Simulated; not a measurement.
KBH$_{4}$: where the heat goes in a short trajectory

All numbers below come from DFT PBE+D3(BJ), scalar-relativistic, plane waves, PAW. Cutoff 420 eV, shifted (0.5, 0.5, 0.5 steps) 2×2×2 k-points, Fermi–Dirac smearing of 0.069 eV. The mesh is coarse. No spin polarisation.

18 atoms start on the lattice sites below (V = 221.1 Å³, 1.02 times the source cell's; static pressure -0.85 GPa, largest force component 0.04 eV/Å) with velocities drawn for 800 K; Nosé–Hoover thermostat aiming at the same temperature, fixed cell, 150 steps of 0.5 fs.

```
K B H
1.0
     0.00000    3.32762   -3.32762
     6.65524    0.00000    0.00000
    -3.32762   -6.65524   -3.32762
K B H
3 3 12
Direct
  0.33333 0.33333 0.66667
  0.66667 0.66667 0.33333
  0.00000 0.00000 0.00000
  0.00000 0.50000 0.00000
  0.33333 0.83333 0.66667
  0.66667 0.16667 0.33333
  0.92876 0.53562 0.85752
  0.26209 0.86895 0.52419
  0.59543 0.20229 0.19085
  0.07124 0.67810 0.14248
  0.40457 0.01143 0.80915
  0.73791 0.34477 0.47581
  0.78628 0.39314 0.00000
  0.11961 0.72647 0.66667
  0.45295 0.05981 0.33333
  0.21372 0.39314 0.00000
  0.54705 0.72647 0.66667
  0.88039 0.05981 0.33333
```

```csv
t (fs),T (K),kinetic energy (meV/atom),potential energy over the first frame (meV/atom),P with the kinetic part (GPa)
0.0,800,97.7,0.0,0.05
5.0,512,62.5,35.4,0.68
10.0,405,49.5,48.6,-1.12
15.0,658,80.3,17.8,0.97
20.0,398,48.6,49.9,0.77
25.0,253,30.9,68.1,0.13
30.0,458,55.9,43.5,1.69
35.0,367,44.8,55.2,0.65
40.0,282,34.4,66.4,0.26
45.0,433,52.8,49.0,1.43
50.0,409,49.9,52.9,0.09
55.0,342,41.7,62.2,0.68
60.0,378,46.2,59.3,1.78
65.0,443,54.0,52.8,-0.05
70.0,363,44.4,63.9,0.71
75.0,418,51.1,59.0,1.68
```

T counts 3N − 3 degrees of freedom. Means over every step of the second half, not only the rows shown: T = 387 K, kinetic energy 47.2 meV/atom, potential energy 57.4 meV/atom, P = 0.77 GPa.

**Question.** Does the potential energy follow equipartition for harmonic vibrations?

**Answer.** In a harmonic crystal each vibration holds as much potential as kinetic energy on average, here 47.2 meV/atom. The run has 57.4, a ratio of 1.22. That is near one, as for a crystal vibrating about its sites. So short a run gives a rough mean. T is still well under the temperature that the thermostat aims for.

**Question.** Split the rise of pressure into the kinetic part and the rest. Can a thermal Grüneisen parameter be estimated?

**Answer.** The program counts the kinetic part as N k_B T/V = 0.43 GPa. The pressure lies 1.62 GPa over the static one in all, so the forces add 1.19 GPa. For a harmonic mode with ω ∝ V^(−γ) and an amplitude that scales with the cell, the forces add (2γ − 2/3)U/V, which needs no equipartition; when U equals the kinetic energy K, this and the kinetic part 2K/(3V) sum to the Mie–Grüneisen γE_th/V. With U = N × 57.4 meV, γ = 1/3 + V ΔP_forces/(2U) = 1.13, for harmonic vibrations a mean over the modes weighted by their potential energy, for uniform scaling of the cell (in a layered or otherwise anisotropic crystal this differs from γ under hydrostatic pressure). Most solids fall between 1 and 3, and tetrahedral, framework and layered ones often lower; anharmonic motion and pressure swings in a cell of 18 atoms make this value uncertain by tenths or more.

Wall-clock times with 18 atoms in the input: PBE+D3(BJ) single point, 0.5 s; PBE+D3(BJ) dynamics run, 36 s. They ran on 4 threads (processor not recorded). Launch command: `dft run input.yaml --threads 4 --pin off --max-ram 5120MiB --backend cpu --events-out ev --progress --plain --runs-dir out`. Each time covers all that its run computed. The program was a development build.
